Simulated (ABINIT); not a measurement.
# SnS (Cmcm) in ABINIT: relaxation of cell and atoms with PBEsol

Aim: the relaxation of cell and atoms of SnS with PBEsol.

All numbers are computed with ABINIT 10.8.3 (patched build); they aren't measurements. Logs are shortened: lines on timing, memory, paths and dates and some standing lists are left out, and cuts for length are marked. The log counts tension as positive stress, the text compression.

## (1) The structure

Symmetry: Cmcm, No. 63, orthorhombic system. Conventional cell: a = 4.148 Å, b = 11.480 Å, c = 4.177 Å, α = 90.00°, β = 90.00°, γ = 90.00°. Around Sn (site symmetry m2m) lie 5 S at 2.63 to 2.96 Å. S (site symmetry m2m) is surrounded by 5 Sn at 2.63 to 2.96 Å.

Measurements of this composition are mostly on another form, of space group No. 62.

## (2) Relaxation of cell and atoms, PBEsol

run.abi reads:

```
# Pseudopotentials
pp_dirpath "./"
pseudos "Sn.GGA_PBE-JTH.xml, S.GGA_PBE-JTH.xml"

# Structure
acell 3*1.0
rprim
     3.9192919825   -10.8470279554     0.0000000000
     3.9192919825    10.8470279554     0.0000000000
     0.0000000000     0.0000000000     7.8933860226
ntypat 2
znucl 50 16
natom 4
typat 1 1 2 2
xcart
     3.9192919825     8.2437412461     5.9200395169
     3.9192919825    -8.2437412461     1.9733465056
     3.9192919825     3.2758024425     5.9200395169
     3.9192919825    -3.2758024425     1.9733465056
chkprim 0
chksymtnons 0
tolsym 1.0e-6

# Plane-wave basis
ecut 22.0
pawecutdg 44.0
pawxcdev 0

# k points
kptopt 1
ngkpt 7 7 7
nshiftk 1
shiftk 0.0 0.0 0.0

# Exchange and correlation
ixc -116133

# Bands and occupations
nband 24
occopt 3
tsmear 0.05 eV

# SCF cycle
nstep 100
tolvrs 1.0e-9

# Output
iomode 3
prtwf 0
prtden 0
prteig 0
prtebands 0
enunit 1

# Relaxation
ionmov 22
ntime 60
tolmxf 0.0002
optcell 2
dilatmx 1.08
ecutsm 0.5
```

Potentials or basis: JTH PAW PBE v2.0.

Command:

```
> mpirun --bind-to none -np 4 abinit run.abi > log 2>&1
```

run.abo:

```text
.Version 10.8.3 of ABINIT
 Symmetries : space group Cm c m (# 63); Bravais oC (1-face-center ortho.)
================================================================================
 Values of the parameters that define the memory need of the present run
     intxc =       0    ionmov =      22      iscf =      17    lmnmax =      18
     lnmax =       6     mgfft =      54  mpssoang =       3    mqgrid =    3001
     natom =       4  nloc_mem =       2    nspden =       1   nspinor =       1
    nsppol =       1      nsym =       8    n1xccc =       1    ntypat =       2
    occopt =       3   xclevel =       2
       mpw =        4189          nfft =      104976          nkpt =          64
Pmy_natom=         1
 PAW method is used; the additional fine FFT grid is defined by:
   mgfftf=        80    nfftf =    345600
================================================================================
================================================================================

--------------------------------------------------------------------------------
------------- Echo of variables that govern the present computation ------------
--------------------------------------------------------------------------------
 -outvars: echo values of preprocessed input variables --------
            acell      1.0000000000E+00  1.0000000000E+00  1.0000000000E+00 Bohr
              amu      1.18710000E+02  3.20660000E+01
          chkprim           0
      chksymtnons           0
          dilatmx      1.08000000E+00
             ecut      2.20000000E+01 Hartree
           ecutsm      5.00000000E-01 Hartree
           enunit           1
           ionmov          22
                       outvar_i_n : Printing only first  50 k-points.
              ixc     -116133
                       outvar_i_n : Printing only first  50 k-points.
         kptrlatt        7    0    0      0    7    0      0    0    7
          kptrlen      5.48700878E+01
            natom           4
            nband          24
            ngfft          54      54      36
          ngfftdg          80      80      54
             nkpt          64
            nstep         100
             nsym           8
            ntime          60
           ntypat           2
                       prtocc : prtvol=0, do not print more k-points.
           occopt           3
          optcell           2
        pawecutdg      4.40000000E+01 Hartree
         pawxcdev           0
           prtden           0
        prtebands           0
           prteig           0
            prtwf           0
            rprim      3.9192919825E+00 -1.0847027955E+01  0.0000000000E+00
                       3.9192919825E+00  1.0847027955E+01  0.0000000000E+00
                       0.0000000000E+00  0.0000000000E+00  7.8933860226E+00
          spgroup          63
           tolmxf      2.00000000E-04
           tolsym      1.00000000E-06
           tolvrs      1.00000000E-09
           tsmear      1.83746611E-03 Hartree
            typat      1  1  2  2
           useylm           1
                       outvars : Printing only first  50 k-points.
           xangst      2.0739999986E+00  4.3623999971E+00  3.1327499979E+00
                       2.0739999986E+00 -4.3623999971E+00  1.0442499993E+00
                       2.0739999986E+00  1.7334799988E+00  3.1327499979E+00
                       2.0739999986E+00 -1.7334799988E+00  1.0442499993E+00
            xcart      3.9192919825E+00  8.2437412461E+00  5.9200395169E+00
                       3.9192919825E+00 -8.2437412461E+00  1.9733465056E+00
                       3.9192919825E+00  3.2758024425E+00  5.9200395169E+00
                       3.9192919825E+00 -3.2758024425E+00  1.9733465056E+00
             xred      1.2000000000E-01  8.8000000000E-01  7.4999999999E-01
                       8.8000000000E-01  1.2000000000E-01  2.4999999999E-01
                       3.4900000000E-01  6.5100000000E-01  7.4999999999E-01
                       6.5100000000E-01  3.4900000000E-01  2.4999999999E-01
            znucl       50.00000   16.00000

================================================================================

 chkinp: Checking input parameters for consistency.

================================================================================
== DATASET  1 ==================================================================

--- !DatasetInfo
iteration_state: {dtset: 1, }
dimensions: {natom: 4, nkpt: 64, mband: 24, nsppol: 1, nspinor: 1, nspden: 1, mpw: 4189, }
cutoff_energies: {ecut:  22.0, pawecutdg:  44.0, }
electrons: {nelect:   4.00000000E+01, charge:   0.00000000E+00, occopt:   3.00000000E+00, tsmear:   1.83746611E-03, }
meta: {optdriver: 0, ionmov: 22, optcell: 2, iscf: 17, paral_kgb: 0, }
...

 Real(R)+Recip(G) space primitive vectors, cartesian coordinates (Bohr,Bohr^-1):
 R(1)=  3.9192920-10.8470280  0.0000000  G(1)=  0.1275741 -0.0460956  0.0000000
 R(2)=  3.9192920 10.8470280  0.0000000  G(2)=  0.1275741  0.0460956  0.0000000
[... 42 lines left out ...]
---SELF-CONSISTENT-FIELD CONVERGENCE--------------------------------------------
[... 893 lines left out ...]
 Difference of energy with previous step (new-old):
           Absolute (Ha)=-1.63636E-06
           Relative     =-1.02205E-08

 At Broyd/MD step   8, gradients are converged :
  max grad (force/stress) = 1.2450E-04 < tolmxf= 2.0000E-04 ha/bohr (free atoms)

================================================================================

 ----iterations are completed or convergence reached----

 Mean square residual over all n,k,spin=   26.781E-10; max=  41.079E-07
 reduced coordinates (array xred) for    4 atoms
       0.123334266806      0.876665733194      0.749999999994
       0.876665733194      0.123334266806      0.249999999994
       0.352146811965      0.647853188035      0.749999999994
       0.647853188035      0.352146811965      0.249999999994
 rms dE/dt=  5.9330E-04; max dE/dt=  1.0250E-03; dE/dt below (all hartree)
    1       0.000073272005     -0.000073272005      0.000000000000
    2      -0.000073272005      0.000073272005      0.000000000000
    3      -0.001025017884      0.001025017884     -0.000000000000
    4       0.001025017884     -0.001025017884      0.000000000000

 cartesian coordinates (angstrom) at end:
    1      2.01852661073200     4.26174508940626     3.03183947200125
    2      2.01852661073200    -4.26174508940626     1.01061315731668
    3      2.01852661073200     1.67286945037361     3.03183947200125
    4      2.01852661073200    -1.67286945037361     1.01061315731668

 cartesian forces (hartree/bohr) at end:
    1      0.00000000000000     0.00000685390132    -0.00000000000000
    2      0.00000000000000    -0.00000685390132    -0.00000000000000
    3      0.00000000000000    -0.00009588070399     0.00000000000000
    4     -0.00000000000000     0.00009588070399    -0.00000000000000
 frms,max,avg= 3.9243015E-05 9.5880704E-05   0.000E+00  0.000E+00  0.000E+00 h/b

 cartesian forces (eV/Angstrom) at end:
    1      0.00000000000000     0.00035244177657    -0.00000000000000
    2      0.00000000000000    -0.00035244177657    -0.00000000000000
    3      0.00000000000000    -0.00493038403335     0.00000000000000
    4     -0.00000000000000     0.00493038403335    -0.00000000000000
 frms,max,avg= 2.0179570E-03 4.9303840E-03   0.000E+00  0.000E+00  0.000E+00 e/A
 length scales= 11.350686223740 11.350686223740  7.639128346463 bohr
              =  6.006524473639  6.006524473639  4.042452629369 angstroms
 Fermi (or HOMO) energy (eV) =   6.42845   Average Vxc (eV)= -10.32686
 Eigenvalues (   eV  ) for nkpt=  64  k points:
 kpt#   1, nband= 24, wtk=  0.00292, kpt=  0.0000  0.0000  0.0000 (reduced coord)
 -15.19014  -15.18531  -15.16054  -15.15918  -15.15755  -15.15665  -15.12244  -15.11453
 -15.11169  -15.06724   -7.99875   -6.04405    0.09762    0.29879    1.34901    2.17154
   2.56999    3.43324    3.97829    5.40396    9.49895   10.17607   10.29917   10.95196
 prteigrs : prtvol=0 or 1, do not print more k-points.

--- !EnergyTerms
iteration_state     : {dtset: 1, itime: 8, icycle: 1, }
comment             : Components of total free energy in Hartree
kinetic             :  3.23052657017900E+01
hartree             :  5.33060817075134E+01
xc                  : -2.09539037988542E+01
Ewald energy        : -1.15259454568619E+02
psp_core            :  3.71811918500464E+00
local_psp           : -1.48548545481086E+02
PAW spherical_terms :  3.53276744171804E+01
internal            : -1.60104762837070E+02
'-kT*entropy'       : -1.93686260699222E-05
total_energy        : -1.60104782205697E+02
total_energy_eV     : -4.35667306842787E+03
...

--- !EnergyTermsDC
iteration_state     : {dtset: 1, itime: 8, icycle: 1, }
comment             : '"Double-counting" decomposition of free energy'
band_energy         : -1.07412603722491E+01
Ewald energy        : -1.15259454568619E+02
psp_core            :  3.71811918500464E+00
xc_dc               : -5.75585313505065E+01
PAW spherical_terms :  1.97363624147488E+01
internal            : -1.60104764691621E+02
'-kT*entropy'       : -1.93686260699222E-05
total_energy_dc     : -1.60104784060247E+02
total_energy_dc_eV  : -4.35667311889277E+03
...

--- !EnergyTermsWithPAWCore
iteration_state     : {dtset: 1, itime: 8, icycle: 1, }
comment             : 'Components of total free energy, including PAW core contributions'
Total energy        : -1.31464285212657E+04
Total energy DC     : -1.31464285231203E+04
Total energy (eV)   : -3.57732544247342E+05
Total energy DC (eV): -3.57732544297807E+05
...

 rms coord change=  2.6470E-03   atom, delta coord (reduced):
     1        0.003334266806     -0.003334266806      0.000000000000
     2       -0.003334266806      0.003334266806      0.000000000000
     3        0.003146811963     -0.003146811963      0.000000000000
     4       -0.003146811963      0.003146811963      0.000000000000

 Cartesian components of stress tensor (hartree/bohr^3)
  sigma(1 1)= -7.39508637E-07  sigma(3 2)=  0.00000000E+00
  sigma(2 2)= -1.24500615E-06  sigma(3 1)=  0.00000000E+00
  sigma(3 3)=  1.10061013E-06  sigma(2 1)=  0.00000000E+00

-Cartesian components of stress tensor (GPa)         [Pressure=  8.6685E-03 GPa]
- sigma(1 1)= -2.17570952E-02  sigma(3 2)=  0.00000000E+00
- sigma(2 2)= -3.66293456E-02  sigma(3 1)=  0.00000000E+00
- sigma(3 3)=  3.23810678E-02  sigma(2 1)=  0.00000000E+00

== END DATASET(S) ==============================================================
================================================================================

 -outvars: echo values of variables after computation  --------
            acell      1.1350686224E+01  1.1350686224E+01  7.6391283465E+00 Bohr
           etotal     -1.6010478406E+02
            fcart      7.1238222723E-21  6.8539013235E-06 -0.0000000000E+00
                       7.0879071706E-21 -6.8539013235E-06 -0.0000000000E+00
                       1.9637342184E-20 -9.5880703985E-05  2.6436051677E-29
                      -3.3849071626E-20  9.5880703985E-05 -2.6436051677E-29
            rprim      3.3605567073E-01 -9.4184212380E-01  0.0000000000E+00
                       3.3605567073E-01  9.4184212380E-01  0.0000000000E+00
                       0.0000000000E+00  0.0000000000E+00  1.0000000000E+00
           strten     -7.3950863657E-07 -1.2450061531E-06  1.1006101251E-06
                       0.0000000000E+00  0.0000000000E+00  0.0000000000E+00
           xangst      2.0185266107E+00  4.2617450894E+00  3.0318394720E+00
                       2.0185266107E+00 -4.2617450894E+00  1.0106131573E+00
                       2.0185266107E+00  1.6728694504E+00  3.0318394720E+00
                       2.0185266107E+00 -1.6728694504E+00  1.0106131573E+00
             xred      1.2333426681E-01  8.7666573319E-01  7.4999999999E-01
                       8.7666573319E-01  1.2333426681E-01  2.4999999999E-01
                       3.5214681196E-01  6.4785318804E-01  7.4999999999E-01
                       6.4785318804E-01  3.5214681196E-01  2.4999999999E-01
 Calculation completed.
```

Wall time 12 min (4 MPI ranks of Intel Xeon Platinum 8259CL at 2.50GHz (Skylake/Cascade Lake), shared host); peak memory 0.88 GiB.

Results:

```yaml
Free_energy: -4356.6731 eV
Relaxed_volume: 23.08 Å³/atom
Relaxed_cell: a = 6.007 Å, b = 6.007 Å, c = 4.042 Å, α = 90.00°, β = 90.00°, γ = 140.73°
Space_group_after_relaxing_to_0.05_Å: Cmcm (No. 63)
Energy_gained_by_relaxing: 30.5 meV/atom
Ionic_steps: 8
Pressure_after_relaxing: 0.0 GPa
Largest_force_after_relaxing: 0.005 eV/Å
Band_gap_on_the_k_mesh: 0.20 eV, indirect (least direct gap 0.83 eV)
Valence_electrons_inside_the_program's_atomic_spheres: Sn 11.81; S 3.53
```

Forces in eV/Å, atoms in the order of the input:
```
Sn   0.000  0.000  0.000
Sn   0.000  0.000  0.000
S    0.000 -0.005  0.000
S    0.000  0.005  0.000
```

The path:
| step | energy change (eV) | largest force (eV/Å) | pressure (GPa) | volume (Å³) |
| --- | --- | --- | --- | --- |
| 1 | 0.0000 | 0.4821 | -4.27 | 99.45 |
| 2 | -0.0479 | 0.2719 | -3.22 | 98.16 |
| 3 | -0.1122 | 0.1546 | -0.35 | 94.00 |
| 4 | -0.1205 | 0.0479 | -0.13 | 92.81 |
| 5 | -0.1212 | 0.0224 | -0.09 | 92.58 |
| 6 | -0.1217 | 0.0065 | 0.00 | 92.30 |
| 7 | -0.1218 | 0.0023 | 0.01 | 92.30 |
| 8 | -0.1218 | 0.0049 | 0.01 | 92.32 |

Final structure:
```
CELL_PARAMETERS angstrom
2.01853 -5.65720 0.00000
2.01853 5.65720 0.00000
0.00000 0.00000 4.04245
ATOMIC_POSITIONS crystal
Sn 0.12333 0.87667 0.75000
Sn 0.87667 0.12333 0.25000
S 0.35215 0.64785 0.75000
S 0.64785 0.35215 0.25000
```

Levels at points of the mesh, in eV from the valence-band top:
| k point | band 17 | band 18 | band 19 | band 20 | band 21 | band 22 | band 23 | band 24 |
| --- | --- | --- | --- | --- | --- | --- | --- | --- |
| (0.00, 0.00, 0.00) | -3.76 | -2.89 | -2.35 | -0.92 | 3.17 | 3.85 | 3.97 | 4.62 |

Caveat: the PAW data sets were made with another functional, which shifts forces and pressure a little; spin-orbit coupling is left out, which moves the levels of the heavy elements; an odd mesh through Γ misses points on the zone boundary, where band edges often lie.
